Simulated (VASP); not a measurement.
The system is CaCl2.

```
CELL_PARAMETERS angstrom
6.40524 0.00000 0.00000
0.00000 6.40524 0.00000
0.00000 0.00000 4.18433
ATOMIC_POSITIONS crystal
Ca 0.00000 0.00000 0.00000
Ca 0.50000 0.50000 0.50000
Cl 0.19680 0.80320 0.50000
Cl 0.30320 0.30320 0.00000
Cl 0.80320 0.19680 0.50000
Cl 0.69680 0.69680 0.00000
```

The cell comes from a database or a generator and needn't be the stable form of this composition.

| Item | Value |
| --- | --- |
| Program | VASP 6.6.1 |
| Task | relaxation of cell and atoms |
| Functional | BLYP |
| Potentials or basis | VASP PAW PBE potentials, release 64 (Ca_sv, Cl) |
| Cutoff | 600 eV |
| k mesh | 3 × 3 × 5 |
| Occupations | fermi-dirac, width 0.05 eV |
| Spin | no spin polarisation |

At the start: pressure 2.0 GPa; volume 28.61 Å³/atom.

Where does the relaxation end?

Over 5 steps the energy falls by 9.8 meV/atom and the volume is 30.28 Å³/atom (+5.8 %); space group P4_2/mnm (No. 136, to 0.05 Å).

Step by step:
```csv
step,energy change (eV),largest force (eV/Å),pressure (GPa),volume (Å³)
1,0.0000,0.0333,1.96,171.67
2,-0.0567,0.0317,0.15,180.53
3,-0.0571,0.0370,0.00,181.35
4,-0.0579,0.0245,0.00,181.45
5,-0.0586,0.0006,0.01,181.67
```

Final structure:
```
CELL_PARAMETERS angstrom
6.54685 0.00000 0.00000
0.00000 6.54685 0.00000
0.00000 0.00000 4.23859
ATOMIC_POSITIONS crystal
Ca 0.00000 0.00000 0.00000
Ca 0.50000 0.50000 0.50000
Cl 0.19639 0.80361 0.50000
Cl 0.30361 0.30361 0.00000
Cl 0.80361 0.19639 0.50000
Cl 0.69639 0.69639 0.00000
```

Caveat: the PAW data sets were made with another functional, which shifts forces and pressure a little.

Time and hardware: the BLYP cell relaxation behind this (6 atoms in its input) needed 7.2 min of wall time on one MPI rank of AMD EPYC 7R43 (Zen 3). Launch command: `mpirun -np 1 vasp_std > vasp.out`. The host was shared with other jobs, which can slow a run.
